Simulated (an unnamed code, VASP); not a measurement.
# Cross-check of Bi2Pd (Urvantsevite) between VASP and the unnamed code, part 2 of 2

One calculation is typed for both programs; each brings its own data sets. How far apart do they land? The cell is taken from a series of runs on this material, whose earlier steps may have relaxed, scaled, displaced or heated it; both programs get it as it stands.

VASP 6.6.1 and the unnamed code.

So far: The structure; VASP: relaxation of cell and atoms, PBEsol, spin-orbit coupling.

### 3. The unnamed code: relaxation of cell and atoms, PBEsol, spin-orbit coupling

Level of this step: the unnamed code beside VASP: Kohn-Sham DFT, plane waves, PBEsol, spin-orbit coupling (unnamed code).

The unnamed code runs on its fully relativistic PAW (standard-fr) files.

The same cell, functional, mesh and smearing now go to the unnamed code, which takes its cutoff from its data sets.

Contents of input.yaml:

```yaml
crystal:
  lattice:
    - [-1.681, 1.681, 6.4915]
    - [1.681, -1.681, 6.4915]
    - [1.681, 1.681, -6.4915]
  atoms:
    - { symbol: Bi, position: [0.363, 0.363, 0.0] }
    - { symbol: Bi, position: [0.637, 0.637, 0.0] }
    - { symbol: Pd, position: [0.0, 0.0, 0.0] }
kpoints:
  mp_grid: { grid: [10, 10, 10] }
hamiltonian:
  xc: pbesol
  pseudopotentials: { kind: paw_fr }
scf:
  occupations: { method: gaussian, width: 0.1 }
output:
  forces: true
  stress: true
  eigenvalues: true
magnetization:
  noncollinear: true
  spin_orbit: true
relax:
  adjacent_minimum: "off"
  f_tol: 0.005
  max_steps: 60
  cell: { stress_tol: 0.03 }
```

On the command line:

```
dft run input.yaml --threads 4 --pin off --max-ram 8192MiB --backend cpu --events-out ev --progress --plain --runs-dir out
```

Numbers of over 12 decimals in the logs are rounded to 6 here.

What it wrote:

```text
basis.fft_grid_basis auto: the FFT boxes are laid along the combinations [[1, 0, 1], [0, 1, 1], [0, 0, 1]] of the cell's own vectors, 3.362, 3.362 and 6.913 Å long. The dense box has 24×24×48 points. Along the cell's own vectors, as sized, it would have 48×48×48, 4.00 times as many. Of the 16 symmetry operations that the crystal satisfies within crystal.symmetry.tolerance (time reversal apart; of a slab, those that k [...]
Engine: dft, aarch64-unknown-linux-gnu
Pseudopotentials: kind: paw_fr
Pseudopotential: Bi, paw_fr, valence charge 15, recommended cutoff 420 eV (normal), Bi.paw#standard-fr
Pseudopotential: Pd, paw_fr, valence charge 18, recommended cutoff 420 eV (normal), Pd.paw#standard-fr
Functional definition: PBEsol
  exchange = pbesol_x
  correlation = pbesol_c
non-collinear run that drives no moment, with spin-orbit: no starting moment large enough to seed its density (crystal.atoms[].spin), no starting occupations that ask for one, no magnetisation constraint and no magnetic field, so the semilocal B_xc is pinned to zero
Crystal: 3 atoms, lattice volume = 73.374 Å³
Basis set: ecut = 420 eV, 1425 PW (Γ), FFT grids on a1+a3, a2+a3, a3, exchange–correlation on 48×48×96 points (8 copies of the dense FFT grid, shifted against one another)
Bands: 58, of which v1, the nominal top of the filled ones, is band 48 counted from 1 (47 counted from 0)
Symmetry: 16 space group operations + 16 with time reversal
Magnetic group: BNS 139.532 (UNI 1192), of the structure as read, at distance tolerance 4.2e-5 Å
k-points: 102 of 1000
Projection manifold: j_resolved (fully-relativistic pseudo-atomic orbitals)
Non-local potential: Bi, projectors of the file, l = 0: 2, l = 1: 4, l = 2: 4, l = 3: 4
Non-local potential: Pd, projectors of the file, l = 0: 2, l = 1: 4, l = 2: 4, l = 3: 2
PAW form: soft (Blöchl's): semilocal exchange-correlation on the pseudo side does not see the compensation charge
PAW frozen core: Bi, regenerated for the run's functional, and the local potential with it (the file was generated under x = pbe(κ = 0.804, μ = 0.219515), c = pbe(β = 0.066725))
PAW frozen core: Pd, regenerated for the run's functional, and the local potential with it (the file was generated under x = pbe(κ = 0.804, μ = 0.219515), c = pbe(β = 0.066725))
PAW one-centre angular grid: Bi, 590 points (default); XC on 64 Gauss nodes
PAW one-centre angular grid: Pd, 590 points (default); XC on 64 Gauss nodes
Initial density: superposition of atomic densities (chi_scale 0.1, normalization cell, long waves kept (reshape's long-wave potential 0.04 eV rms))
Initial wavefunctions: pseudopotential atomic-orbital guess
Functional: x = pbesol(κ = 0.804, μ = 0.123457), c = pbesol(β = 0.046)
SCF iter   1: F=—  HF=-31479.641063 eV  |F-HF|=—  |Δ(HF+E_count)|=         —  Δρ=1.82e-1  dr2=4.82e1  dr2_m=0.00e0 (ungated)  ethr=3.10e-3  |M|=0.00e0 ∫|m|=0.00e0 μB  |m|>n=0.0e0 m-floor=0.0e0 τ_xc=0.0e0  β_m=0.30  ⟨swp⟩=8.6  Hψ=14831  notcnv=0  defer=2
preconditioner: auto → Kerker (q_TF=auto, 2.542 Å⁻¹)  [metal: Δε(μ)=0.003 eV  Ē_g=17.265 eV  σ=0.100 eV  W_gap=0.02  n_scr=20 (ndim 8)  ℏωp=27.4 eV  f_vac=0.000  D(μ)=3.87/eV (n_scr^D=42)]
spin=Noncollinear: Kerker preconditioning applied to the charge; magnetization (m_x, m_y, m_z) channels mix plain (no charge-response kernel on spin).
SCF iter   2: F=—  HF=-31475.125230 eV  |F-HF|=—  |Δ(HF+E_count)|=    4.52e0  Δρ=2.68e-2  dr2=6.12e-1  dr2_m=0.00e0 (ungated)  ethr=3.10e-3  |M|=0.00e0 ∫|m|=0.00e0 μB  |m|>n=0.0e0 m-floor=0.0e0 τ_xc=0.0e0  β_m=0.31  ⟨swp⟩=3.0  Hψ=6625  notcnv=0  defer=316
SCF iter   3: F=—  HF=-31475.063196 eV  |F-HF|=—  |Δ(HF+E_count)|=   6.20e-2  Δρ=1.84e-2  dr2=1.87e-1  dr2_m=0.00e0 (ungated)  ethr=1.27e-3  |M|=0.00e0 ∫|m|=0.00e0 μB  |m|>n=0.0e0 m-floor=0.0e0 τ_xc=0.0e0  β_m=0.61  ⟨swp⟩=1.7  Hψ=3607  notcnv=0  defer=316
SCF iter   4: F=—  HF=-31475.042965 eV  |F-HF|=—  |Δ(HF+E_count)|=   2.02e-2  Δρ=1.98e-3  dr2=1.92e-3  dr2_m=0.00e0 (ungated)  ethr=3.90e-4  |M|=0.00e0 ∫|m|=0.00e0 μB  |m|>n=0.0e0 m-floor=0.0e0 τ_xc=0.0e0  β_m=0.75  ⟨swp⟩=2.0  Hψ=5490  notcnv=0  defer=320
SCF iter   5: F=—  HF=-31475.043009 eV  |F-HF|=—  |Δ(HF+E_count)|=   4.46e-5  Δρ=5.47e-4  dr2=2.10e-4  dr2_m=0.00e0 (ungated)  ethr=4.01e-6  |M|=0.00e0 ∫|m|=0.00e0 μB  |m|>n=0.0e0 m-floor=0.0e0 τ_xc=0.0e0  β_m=0.83  ⟨swp⟩=2.2  Hψ=4535  notcnv=0  defer=318
[...]
SCF iter   3: F=—  HF=-31475.051669 eV  |F-HF|=—  |Δ(HF+E_count)|=   7.98e-8  Δρ=1.69e-5  dr2=1.72e-7  dr2_m=0.00e0 (ungated)  ethr=1.30e-9  |M|=0.00e0 ∫|m|=0.00e0 μB  |m|>n=0.0e0 m-floor=0.0e0 τ_xc=0.0e0  β_m=0.66  ⟨swp⟩=1.0  Hψ=2963  notcnv=0
SCF iter   4: F=—  HF=-31475.051669 eV  |F-HF|=—  |Δ(HF+E_count)|=   1.31e-8  Δρ=3.78e-6  dr2=3.79e-8  dr2_m=0.00e0 (ungated)  ethr=3.59e-10  |M|=0.00e0 ∫|m|=0.00e0 μB  |m|>n=0.0e0 m-floor=0.0e0 τ_xc=0.0e0  β_m=0.83  ⟨swp⟩=2.1  Hψ=4819  notcnv=0
SCF iter   5: F=-31475.051669 eV  HF=-31475.051669 eV  |F-HF|=1.40e-9  |Δ(HF+E_count)|=   5.48e-9  Δρ=1.36e-6  dr2=2.04e-9  dr2_m=0.00e0 (ungated)  ethr=1.48e-11  |M|=0.00e0 ∫|m|=0.00e0 μB  |m|>n=0.0e0 m-floor=0.0e0 τ_xc=0.0e0  ⟨swp⟩=3.0  Hψ=10357  notcnv=0
SCF 6 converged in 5 iterations: F = -31475.051669 eV  dr2 = 2.04e-9
relax step   6: F+E_penalty+E_count = -31475.05166858 eV  Δ(F+E_penalty+E_count) = -6.773e-6 eV  max|allowed force component| = 1.927e-5 eV/Å  Δτ_max = 0.0003 Å  P = +0.001 GPa  Ω = 73.870 Å³  energy of the carried Pulay correction = -1.082e-4 eV  (5 SCF iters, dr2 threshold 7.09e-9 eV, accepted)
Projection manifold: j_resolved (fully-relativistic pseudo-atomic orbitals)
Initial wavefunctions: pseudopotential atomic-orbital guess (no wavefunctions were taken with the density)
iter 1 solved again at ethr=5.76e-7 eV; its pass at ethr=3.10e-3 eV (dr2=2.76e-4 eV) is discarded
SCF iter   1: F=—  HF=-31475.051766 eV  |F-HF|=—  |Δ(HF+E_count)|=         —  Δρ=1.03e-4  dr2=1.77e-7  dr2_m=0.00e0 (ungated)  ethr=5.76e-7  |M|=0.00e0 ∫|m|=0.00e0 μB  |m|>n=0.0e0 m-floor=0.0e0 τ_xc=0.0e0  β_m=0.30  ⟨swp⟩=3.0  Hψ=22204  notcnv=0
eigensolver tolerance schedule: the retry pair's looser diagonalisation over-reported the residual by 1561.56 of it (diagonalisation noise at 0.41 of the residual, at the tolerance the schedule requests for it); recorded, not acted on — ethr = c·dr2/N_el stays at c = 1.0e-1
preconditioner: auto → Kerker (q_TF=auto, 2.539 Å⁻¹)  [metal: Δε(μ)=0.013 eV  Ē_g=17.114 eV  σ=0.100 eV  W_gap=0.08  n_scr=20 (ndim 8)  ℏωp=27.3 eV  f_vac=0.000  D(μ)=1.68/eV (n_scr^D=12)]
spin=Noncollinear: Kerker preconditioning applied to the charge; magnetization (m_x, m_y, m_z) channels mix plain (no charge-response kernel on spin).
SCF iter   2: F=—  HF=-31475.051772 eV  |F-HF|=—  |Δ(HF+E_count)|=   6.44e-6  Δρ=7.24e-5  dr2=8.74e-8  dr2_m=0.00e0 (ungated)  ethr=3.68e-10  |M|=0.00e0 ∫|m|=0.00e0 μB  |m|>n=0.0e0 m-floor=0.0e0 τ_xc=0.0e0  β_m=0.65  ⟨swp⟩=2.7  Hψ=5936  notcnv=0
SCF iter   3: F=—  HF=-31475.051777 eV  |F-HF|=—  |Δ(HF+E_count)|=   4.49e-6  Δρ=2.32e-6  dr2=2.99e-9  dr2_m=0.00e0 (ungated)  ethr=1.82e-10  |M|=0.00e0 ∫|m|=0.00e0 μB  |m|>n=0.0e0 m-floor=0.0e0 τ_xc=0.0e0  β_m=0.57  ⟨swp⟩=1.0  Hψ=2960  notcnv=0
SCF iter   4: F=—  HF=-31475.051777 eV  |F-HF|=—  |Δ(HF+E_count)|=  9.53e-10  Δρ=3.35e-7  dr2=1.98e-10  dr2_m=0.00e0 (ungated)  ethr=6.23e-12  |M|=0.00e0 ∫|m|=0.00e0 μB  |m|>n=0.0e0 m-floor=0.0e0 τ_xc=0.0e0  β_m=0.58  ⟨swp⟩=2.0  Hψ=3861  notcnv=0
SCF iter   5: F=—  HF=-31475.051777 eV  |F-HF|=—  |Δ(HF+E_count)|=  7.28e-12  Δρ=2.05e-7  dr2=1.18e-10  dr2_m=0.00e0 (ungated)  ethr=1.00e-12  |M|=0.00e0 ∫|m|=0.00e0 μB  |m|>n=0.0e0 m-floor=0.0e0 τ_xc=0.0e0  β_m=0.79  ⟨swp⟩=1.0  Hψ=2958  notcnv=0
SCF iter   6: F=-31475.051777 eV  HF=-31475.051777 eV  |F-HF|=0.00e0  |Δ(HF+E_count)|=  2.91e-11  Δρ=6.71e-8  dr2=4.53e-12  dr2_m=0.00e0 (ungated)  ethr=1.00e-12  |M|=0.00e0 ∫|m|=0.00e0 μB  |m|>n=0.0e0 m-floor=0.0e0 τ_xc=0.0e0  ⟨swp⟩=5.7  Hψ=14806  notcnv=0
SCF 7 converged in 6 iterations: F = -31475.051777 eV  dr2 = 4.53e-12
relax step   7: F+E_penalty+E_count = -31475.05177697 eV  Δ(F+E_penalty+E_count) = -1.084e-4 eV  max|allowed force component| = 2.485e-5 eV/Å  Δτ_max = 0.0000 Å  P = +0.000 GPa  Ω = 73.870 Å³  stress off target by 1.87e-3 GPa  SCF on the basis re-selected at this cell (its energy is not comparable with the rows above)  (6 SCF iters)
basis re-selected at this cell: Δ(F+E_penalty+E_count) = -1.084e-4 eV, ΔP = -0.000 GPa vs the last step (what re-selecting the basis moved, of the pressure what is left beyond the Pulay correction that the steps carried, after the strain that the cell walked since its last selection, with what the two solves' SCF thresholds leave and, on support functions, any second-order correction that the steps lacked; it is no m [...]
SCF converged after 6 iterations
Magnetization: |M| = 0.0000 μB,  M = (+0.0000, +0.0000, +0.0000) μB
Absolute magnetization: 0.0000 μB (∫|m|)
  site 0: m = (+0.0000, +0.0000, +0.0000) μB, |m| = 0.0000 μB  (R = 1.22 Å)
  site 1: m = (+0.0000, +0.0000, +0.0000) μB, |m| = 0.0000 μB  (R = 1.22 Å)
  site 2: m = (+0.0000, +0.0000, +0.0000) μB, |m| = 0.0000 μB  (R = 1.22 Å)
Free energy (F): -31475.051777 eV
Harris-Foulkes:  -31475.051777 eV  (|F-HF|=0.00e0)
Internal energy: -31475.043383 eV  (E = F + TS)
E sigma→0 (E₀):  -31475.047580 eV
Entropy (-TS):   -0.008394 eV (-2.798 meV/atom)
Fermi energy:    14.023024 eV
--- Per-component energies (eV) ---
  E_band       = -347.003016
  E_kinetic    = 1124.809166
  E_local      = -5585.962101  (includes V_loc(G=0)·N_el)
  E_nonlocal   = 1345.491536
  E_hartree    = 2089.390506
  E_xc         = -470.213283
  E_vxc        = -501.583224  (∫ρ·V_xc dr)
  E_paw        = -24790.231550  (= ΣΔE_a)
  E_vpaw       = -908.538855  (= ΣTr[D̂ρ^β])
  E_aug_tail   = -0.000622  (compensation charges beyond the density's cutoff)
  E_ewald      = -5188.835760
  E_core_change = 0.508724  (= ΣΔE_core)
  E_smearing   = -0.008394  (= −TS)
  E_closure    = -0.000000  (closes the sum)
  Σ components = -31475.051777   (vs F -31475.051777, Δ=0.00e0)
--- Forces (eV/Å), atoms counted from 1 ---
  atom   1  Bi     0.00000000     0.00000000     0.00002485
  atom   2  Bi     0.00000000     0.00000000    -0.00002485
  atom   3  Pd    -0.00000000     0.00000000     0.00000000
  max |Σ_I F_I| component: 3.39e-21 eV/Å
--- Stress (GPa, compression-positive) ---
        0.001150      -0.000000      -0.000000
       -0.000000       0.001150       0.000000
       -0.000000       0.000000      -0.001871
  P = ⅓ Tr σ = 0.0001 GPa (0.001 kbar)
--- Band table (eV; the first three rows and the last of 102) ---
  k-point 0: bands = [... 44 lower, 14.2701, 14.2701, 16.2767, 16.2767, 16.8469, 16.8469, 17.1761, 17.1761, ... 6 higher]
  k-point 1: bands = [... 44 lower, 13.8570, 13.8570, 14.8800, 14.8800, 15.9446, 15.9446, 16.3256, 16.3256, ... 6 higher]
  k-point 2: bands = [... 44 lower, 13.0063, 13.0063, 13.4282, 13.4282, 14.4559, 14.4559, 14.9025, 14.9025, ... 6 higher]
  k-point 101: bands = [... 44 lower, 12.4218, 12.4218, 14.8506, 14.8506, 16.3129, 16.3129, 17.3322, 17.3322, ... 6 higher]
--- Relaxed structure (6 steps of the walk, 5 accepted, 1 SCFs on fresh bases) ---
  F+E_penalty+E_count = -31475.05177697 eV   max|allowed force component| = 2.485e-5 eV/Å   (the final SCF, on the basis selected at the relaxed cell)
  cell:  # Å, volume = 73.8704 Å³
    - [-1.688361, 1.688361, 6.478577]
    - [1.688361, -1.688361, 6.478577]
    - [1.688361, 1.688361, -6.478577]
  atoms:
    - { symbol: Bi, position: [0.366052, 0.366052, 0] }
    - { symbol: Bi, position: [0.633948, 0.633948, 0] }
    - { symbol: Pd, position: [0, 0, 0] }
```

It took 1.9 min on 4 threads of Arm Neoverse V2, shared host; peak memory 1.1 GiB.

Reading the cycles: dr2 is the Hartree energy of the density residual (eV), the measure of convergence; HF is the Harris–Foulkes estimate of the energy, which meets the free energy F at convergence.

### 4. Comparison

Known differences besides the potentials themselves: spin-orbit coupling enters by fully relativistic files in the unnamed code and inside the spheres in VASP; the data sets hold 48 valence electrons in the unnamed code (on its fully relativistic PAW (standard-fr) files) and 40 in VASP; the cutoff is 420 eV in the unnamed code and 500 eV in VASP; the unnamed code makes its cores anew for this functional, VASP keeps those of its PBE data sets; the unnamed code adds a Pulay correction to the stress that steers its cell, VASP none. Total energies have different zeros and are not compared.

The two programs side by side:

| quantity | unnamed code | VASP | difference |
| --- | --- | --- | --- |
| volume (Å³) | 73.87 | 73.41 | +0.62 % |
| edge a after relaxation, in the typed setting (Å) | 6.905 | 6.869 | +0.52 % |

### 5. Results

```
difference in volume (relaxation of cell and atoms, PBEsol, spin-orbit coupling) : 0.62 %
```

The difference in volume is 0.62 % (relaxation of cell and atoms, PBEsol, spin-orbit coupling), within the 1.2 % picked in this series as the mark of a large difference, as far as the stopping tolerances let one tell. The data sets hold unlike numbers of valence electrons (48 in the unnamed code and 40 in VASP), so part of the differences may come from the potentials. Such differences can come from data sets, numerical settings and the points named under the comparisons, not from the functional's error against experiment.

[Lines on the potential files, build, host, timing and source positions are cut from VASP's logs without a mark.]

[Logs are printed without paths, hosts, clocks, repeated set-up lines and the standing remarks that a program may print on its own settings, such as how far it seeks lower states.]

[Hosts, paths, dates, database ids (printed as entryN), source tags and the programs' standing remarks are cut or masked in the printed files.]

[VASP runs that did not converge can be left out without a line of their own.]
